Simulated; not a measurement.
Trial inputs on SnIr

All trials start from this input:

```yaml
crystal:
  lattice:
    - [3.9799995206, 0.0, 0.0]
    - [-1.9899997603, 3.4467806919, 0.0]
    - [0.0, 0.0, 5.63]
  atoms:
    - { symbol: Sn, position: [0.3333333333, 0.6666666667, 0.25] }
    - { symbol: Sn, position: [0.6666666667, 0.3333333333, 0.75] }
    - { symbol: Ir, position: [0.0, 0.0, 0.0] }
    - { symbol: Ir, position: [0.0, 0.0, 0.5] }
basis:
  ecutwfc: 420
kpoints:
  mp_grid: { grid: [6, 6, 4] }
hamiltonian:
  xc: pbe
scf:
  occupations: { method: gaussian, width: 0.1 }
output:
  forces: true
  stress: true
  eigenvalues: true
```

Command:

```bash
dft run input.yaml --threads 1 --pin off --max-ram 1331MiB --backend cpu --events-out ev --progress --plain --runs-dir out
```

The run converges in 6 SCF iterations on 21 irreducible k-points: pressure 5.09 GPa, no gap.

Settings here are deliberately varied, not converged. Each trial's input is given as a difference from the reference's; energies are extrapolated to zero smearing where there is one, and pressure is positive in compression.

Trial 1:

```diff
 basis:
+  ecutrho_ratio: 5
 kpoints:
-  mp_grid: { grid: [6, 6, 4] }
+  mp_grid: { grid: [3, 3, 1] }
 hamiltonian:
+  dispersion: d3bj
 scf:
-  occupations: { method: gaussian, width: 0.1 }
+  occupations: { method: methfessel_paxton, width: 0.023 }
+  lower_state_search: standard
+accuracy: medium
```

The run converges in 6 SCF iterations on 3 irreducible k-points: pressure 6.35 GPa, no gap.

Wall time of the runs with 4 atoms in the input: PBE+D3(BJ) single point, 4.7 s; PBE single point, 10 s. They ran on one thread (processor not recorded). The times give a sense of scale, and aren't a controlled comparison. The program was a development build.
